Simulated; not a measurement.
A plane-wave DFT run (scalar-relativistic PAW potentials unless the input names others): input and command.

```yaml
crystal:
  lattice:
    - [2.1182532545, 1.2229740867, 7.3578644097]
    - [-2.1182532545, 1.2229740867, 7.3578644097]
    - [0.0, -2.4459481734, 7.3578644097]
  atoms:
    - { symbol: Cs, position: [0.264539518, 0.264539518, 0.264539518] }
    - { symbol: Cs, position: [0.735460482, 0.735460482, 0.735460482] }
    - { symbol: O, position: [0.0, 0.0, 0.0] }
basis:
  ecutwfc: 420
kpoints:
  mp_grid: { grid: [12, 11, 13] }
hamiltonian:
  xc: pbe
scf:
  occupations: { method: gaussian, width: 0.02 }
  max_iter: 60
output:
  forces: true
  eigenvalues: true
  stress: true
```

```bash
dft run input.yaml --threads 1 --pin off --max-ram 2560MiB --backend cpu --events-out ev --progress --plain --runs-dir out
```

Abridged log:
```
Warning: crystal.symmetry: narrowed to the stabiliser of the k-point mesh — unitary ops 12 → 2; excluded 10 operations that carry a point of the 12×11×13 mesh (shift [0, 0, 0]) off the mesh (the run samples exactly the mesh kpoints.mp_grid names, as under crystal.symmetry.detect: false, and its converged state has the mesh's symmetry, not the crystal's; ε∞, the Born charges and the force constants of a linear response (`dielectric:` by the response, `phonons.method: dfpt`) are averaged over those of the crystal's operations that the state keeps within a tolerance, where `mesh_tensors`, `unaver ...
Pseudopotentials: kind: paw
Pseudopotential: Cs, paw, valence charge 9, recommended cutoff 420 eV (normal)
Pseudopotential: O, paw, valence charge 6, recommended cutoff 420 eV (normal)
Functional definition: PBE
Crystal: 3 atoms, lattice volume = 114.366 Å³
Basis set: ecut = 420 eV, 2209 PW (Γ), FFT grids on a1−a3, a2−a3, a3, exchange–correlation on 60×60×108 points (8 copies of the dense FFT grid, shifted against one another)
Bands: 16, of which v1, the nominal top of the filled ones, is band 12 counted from 1 (11 counted from 0)
Symmetry: 2 space group operations
k-points: 859 of 1716
Initial density: superposition of atomic densities (neutral atoms: chi_scale 0, normalization atom), corrected by the library's trained network
Initial wavefunctions: pseudopotential atomic-orbital guess
Functional: x = pbe(κ = 0.804, μ = 0.21951497), c = pbe(β = 0.06672455)
SCF iter   1: F=—  HF=-11909.433726 eV  |F-HF|=—  |Δ(HF+E_count)|=         —  Δρ=2.14e-3  dr2=6.36e-3  ethr=1.77e-3  ⟨swp⟩=7.7  Hψ=86829  notcnv=0
SCF iter   2: F=—  HF=-11909.432906 eV  |F-HF|=—  |Δ(HF+E_count)|=   8.19e-4  Δρ=1.09e-3  dr2=1.01e-3  ethr=2.65e-5  ⟨swp⟩=2.1  Hψ=33230  notcnv=0
SCF iter   3: F=—  HF=-11909.433122 eV  |F-HF|=—  |Δ(HF+E_count)|=   2.16e-4  Δρ=6.38e-4  dr2=5.53e-4  ethr=4.21e-6  ⟨swp⟩=2.0  Hψ=24857  notcnv=0
SCF iter   4: F=—  HF=-11909.433243 eV  |F-HF|=—  |Δ(HF+E_count)|=   1.21e-4  Δρ=2.76e-4  dr2=1.37e-4  ethr=2.30e-6  ⟨swp⟩=2.0  Hψ=17225  notcnv=0
SCF iter   5: F=—  HF=-11909.433336 eV  |F-HF|=—  |Δ(HF+E_count)|=   9.34e-5  Δρ=1.21e-4  dr2=4.71e-5  ethr=5.72e-7  ⟨swp⟩=2.2  Hψ=19113  notcnv=0
SCF iter   6: F=—  HF=-11909.433357 eV  |F-HF|=—  |Δ(HF+E_count)|=   2.05e-5  Δρ=2.48e-5  dr2=2.84e-6  ethr=1.96e-7  ⟨swp⟩=2.0  Hψ=22397  notcnv=0
SCF iter   7: F=—  HF=-11909.433358 eV  |F-HF|=—  |Δ(HF+E_count)|=   1.23e-6  Δρ=4.96e-6  dr2=1.13e-7  ethr=1.18e-8  ⟨swp⟩=2.0  Hψ=21676  notcnv=0
SCF iter   8: F=-11909.433358 eV  HF=-11909.433358 eV  |F-HF|=3.89e-10  |Δ(HF+E_count)|=   2.46e-8  Δρ=8.95e-7  dr2=3.19e-9  ethr=4.17e-10  ⟨swp⟩=5.6  Hψ=68455  notcnv=0
SCF 1 converged in 8 iterations: F = -11909.433358 eV  dr2 = 3.19e-9
SCF converged after 8 iterations
Free energy (F): -11909.433358 eV
Harris-Foulkes:  -11909.433358 eV  (|F-HF|=3.89e-10)
Internal energy: -11909.433358 eV  (E = F + TS)
E sigma→0 (E₀):  -11909.433358 eV
Fermi energy:    5.461562 eV
--- Forces (eV/Å), atoms counted from 1 ---
  atom   1  Cs     0.00000025    -0.00000037     0.00053711
  atom   2  Cs    -0.00000025     0.00000037    -0.00053711
  atom   3  O      0.00000000     0.00000000     0.00000000
--- Stress (GPa, compression-positive) ---
        0.111909      -0.000002      -0.000001
       -0.000002       0.111910       0.000006
       -0.000001       0.000006       0.082256
  P = ⅓ Tr σ = 0.1020 GPa (1.020 kbar)
```

One setting here is unusual or wrong in general: a mesh that breaks the symmetry (kpoints.mp_grid.grid: [12, 12, 12] → [12, 11, 13]). For this cell it did little harm to the result: the run converged in 8 SCF iterations with an energy at zero smearing within 0.01 meV/atom of the reference's, pressure 0.10 GPa, largest force 0.001 eV/Å, gap on the mesh 0.62 eV. The program drops the symmetry operations that the mesh breaks, which leaves more k-points to solve, 859 here. A reference run on usual settings, whose relaxation ended at this geometry, converged, and the end of its own relaxation has pressure 0.10 GPa, largest force 0.000 eV/Å, gap on the mesh 0.62 eV.

It took 120 s on 1 thread of Intel(R) Xeon(R) Platinum 8488C (Sapphire Rapids) (shared host), peak memory 1.4 GiB.